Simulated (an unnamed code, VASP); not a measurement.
TlBr in VASP and in the unnamed code

```
Tl Br
1.0
     0.00000    3.38876    3.38876
     3.38876    0.00000    3.38876
     3.38876    3.38876    0.00000
Tl Br
1 1
Direct
  0.00000 0.00000 0.00000
  0.50000 0.50000 0.50000
```

The cell comes from a database or a generator and needn't be the stable form of this composition.

Alike in both runs: functional PBE; dispersion D3(BJ); k mesh 8 × 8 × 8; occupations gaussian, width 0.02 eV; no spin polarisation.

The unnamed code relaxed the structure, and its values are those at the end. VASP's run is a single point on that final structure, the one shown.

|  | VASP | unnamed code |
| --- | --- | --- |
| version | VASP 6.6.1 | unnamed code |
| potentials or method | VASP PAW PBE potentials, release 64 (Tl_d, Br) | scalar-relativistic, plane waves, PAW |
| plane-wave cutoff (eV) | 520 | 420 |
| valence electrons in the cell | 20 | 20 |

```csv
,VASP,unnamed code,unnamed code less VASP
gap on the k mesh at the Fermi level (eV),2.31,2.31,-0.006
least direct gap on the mesh (eV),2.31,2.31,-0.006
pressure (GPa),0.0,0.0,+0.04
```

With one functional, cell and mesh, what is left measures potentials, basis and numerics. The unnamed code warned: «dispersion_switch_in_reach».

Caveats: spin-orbit coupling is left out, which as a rule narrows the gap of such compounds by several tenths of an eV. A k mesh can miss the band edges. Expect the measured gap to be larger: semilocal functionals such as PBE lack the derivative discontinuity.

How long it took:

|  | VASP | unnamed code |
| --- | --- | --- |
| wall time | not given | 7 s |
| run on | 1 core | 1 thread |
| processor | Intel Xeon Platinum 8488C (Sapphire Rapids) | Intel Xeon 6975P-C (Granite Rapids) |
| launch command | `mpirun -np 1 vasp_std > vasp.out` | `dft run input.yaml --threads 1 --pin off --max-ram 2560MiB --backend cpu --events-out ev --progress --plain --runs-dir out` |

Each time is that of a single run on a host shared with other jobs, which can slow it. The unnamed code's time covers its whole relaxation, of 5 steps. The unnamed code was a development build. These times show the scale of the cost.
